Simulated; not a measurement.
A plane-wave DFT run (scalar-relativistic PAW potentials unless the input names others): input and command.

```yaml
crystal:
  lattice:
    - [3.2442858097, 0.0, 0.0]
    - [-1.6221429048, 2.8096339283, 0.0]
    - [0.0, 0.0, 4.698647]
  atoms:
    - { symbol: Mg, position: [0.0, 0.0, 0.0] }
    - { symbol: H, position: [0.3333333333, 0.6666666667, 0.413] }
    - { symbol: H, position: [0.6666666667, 0.3333333333, 0.587] }
    - { symbol: O, position: [0.3333333333, 0.6666666667, 0.2203] }
    - { symbol: O, position: [0.6666666667, 0.3333333333, 0.7797] }
basis:
  ecutwfc: 420
  ecutrho_ratio: 1
kpoints:
  mp_grid: { grid: [9, 9, 6] }
hamiltonian:
  xc: pbe
  dispersion: d3bj
scf:
  occupations: { method: gaussian, width: 0.05 }
  max_iter: 50
output:
  forces: true
  eigenvalues: true
  stress: true
```

```bash
dft run input.yaml --threads 1 --pin off --max-ram 1228MiB --backend cpu --events-out ev --progress --plain --runs-dir out
```

Abridged log:
```
Pseudopotentials: kind: paw
Pseudopotential: Mg, paw, valence charge 10, recommended cutoff 420 eV (normal)
Pseudopotential: H, paw, valence charge 1, recommended cutoff 420 eV (normal)
Pseudopotential: O, paw, valence charge 6, recommended cutoff 420 eV (normal)
Functional definition: PBE
Crystal: 5 atoms, lattice volume = 42.829 Å³
Basis set: ecut = 420 eV, 867 PW (Γ), exchange–correlation on 32×32×48 points (8 copies of the dense FFT grid, shifted against one another)
Bands: 17, of which v1, the nominal top of the filled ones, is band 12 counted from 1 (11 counted from 0)
Symmetry: 12 space group operations
Space group: P-3m1 (ITA 164), of the structure as read, at distance tolerance 3.5e-5 Å
k-points: 62 of 486
Initial density: superposition of atomic densities (neutral atoms: chi_scale 0, normalization atom), corrected by the library's trained network
Initial wavefunctions: pseudopotential atomic-orbital guess
Functional: x = pbe(κ = 0.804, μ = 0.21951497), c = pbe(β = 0.06672455)
SCF iter   1: F=—  HF=-3095.147269 eV  |F-HF|=—  |Δ(HF+E_count)|=         —  Δρ=6.34e-3  dr2=1.00e-2  ethr=1.77e-3  ⟨swp⟩=5.8  Hψ=5580  notcnv=0
SCF iter   2: F=—  HF=-3095.143554 eV  |F-HF|=—  |Δ(HF+E_count)|=   3.71e-3  Δρ=2.87e-3  dr2=2.07e-3  ethr=4.18e-5  ⟨swp⟩=2.0  Hψ=2294  notcnv=0  defer=62
SCF iter   3: F=—  HF=-3095.143384 eV  |F-HF|=—  |Δ(HF+E_count)|=   1.70e-4  Δρ=1.15e-3  dr2=9.19e-5  ethr=8.62e-6  ⟨swp⟩=2.0  Hψ=1402  notcnv=0
automatic band count: iteration 3 solves 16 bands in place of 17: the levels show a gap, and the empty bands left out lie too high to hold charge; the band table lists the bands solved (type scf.n_extra_bands for more)
SCF iter   4: F=—  HF=-3095.143349 eV  |F-HF|=—  |Δ(HF+E_count)|=   3.51e-5  Δρ=2.40e-4  dr2=8.96e-6  ethr=3.83e-7  ⟨swp⟩=2.0  Hψ=1488  notcnv=0
SCF iter   5: F=—  HF=-3095.145467 eV  |F-HF|=—  |Δ(HF+E_count)|=   2.12e-3  Δρ=1.00e-4  dr2=3.61e-6  ethr=3.73e-8  ⟨swp⟩=3.0  Hψ=2243  notcnv=0
SCF iter   6: F=—  HF=-3095.145469 eV  |F-HF|=—  |Δ(HF+E_count)|=   2.14e-6  Δρ=3.37e-5  dr2=2.16e-7  ethr=1.50e-8  ⟨swp⟩=2.1  Hψ=1407  notcnv=0
SCF iter   7: F=-3095.145470 eV  HF=-3095.145470 eV  |F-HF|=3.33e-8  |Δ(HF+E_count)|=   4.94e-7  Δρ=1.11e-5  dr2=3.02e-8  ethr=4.17e-10  ⟨swp⟩=6.0  Hψ=4476  notcnv=0
SCF 1 converged in 7 iterations: F = -3095.145470 eV  dr2 = 3.02e-8
SCF converged after 7 iterations
Free energy (F): -3095.145470 eV
Harris-Foulkes:  -3095.145470 eV  (|F-HF|=3.33e-8)
Internal energy: -3095.145470 eV  (E = F + TS)
E sigma→0 (E₀):  -3095.145470 eV
Fermi energy:    4.891089 eV
  E_disp       = -0.593603  (pairwise vdW)
--- Forces (eV/Å), atoms counted from 1 ---
  atom   1  Mg     0.00000000     0.00000000     0.00000000
  atom   2  H      0.00000000     0.00000000     3.59674056
  atom   3  H      0.00000000     0.00000000    -3.59674056
  atom   4  O      0.00000000     0.00000000    -3.66917932
  atom   5  O      0.00000000     0.00000000     3.66917932
--- Stress (GPa, compression-positive) ---
       -4.115747       0.000000       0.000000
        0.000000      -4.115747       0.000000
        0.000000       0.000000      24.887031
  P = ⅓ Tr σ = 5.5518 GPa (55.518 kbar)
```

Q: What should be changed?

A: The fault is a density cutoff too low for products of the waves, which reach up to 4 times the waves' cutoff (basis.ecutrho_ratio: not typed → 1, the first being the value of the sound run). Setting it back cures it. The log, from which this was withheld above, says: «Warning: basis.ecutrho_ratio = 1 (ecutrho = 420 eV) is below the records' recommended 1680 eV» «settings of this run that can trade accuracy for cost: basis.ecutrho_ratio < 4. Do not mix this run's numbers with those of runs without the same settings; the input reference describes each key» The run converged all the same, with an energy at zero smearing 138 meV/atom below the reference's, pressure 5.55 GPa, largest force 3.669 eV/Å, gap on the mesh 4.43 eV, so convergence alone doesn't show that an input is right. A reference run from the same start on usual settings converged with pressure 4.15 GPa, largest force 3.872 eV/Å, gap on the mesh 4.39 eV.

Cost: 3 timed runs behind this (inputs of 5 atoms) took 1.6 to 2.2 s of wall time each, on one thread (processor not recorded). The program was a development build.
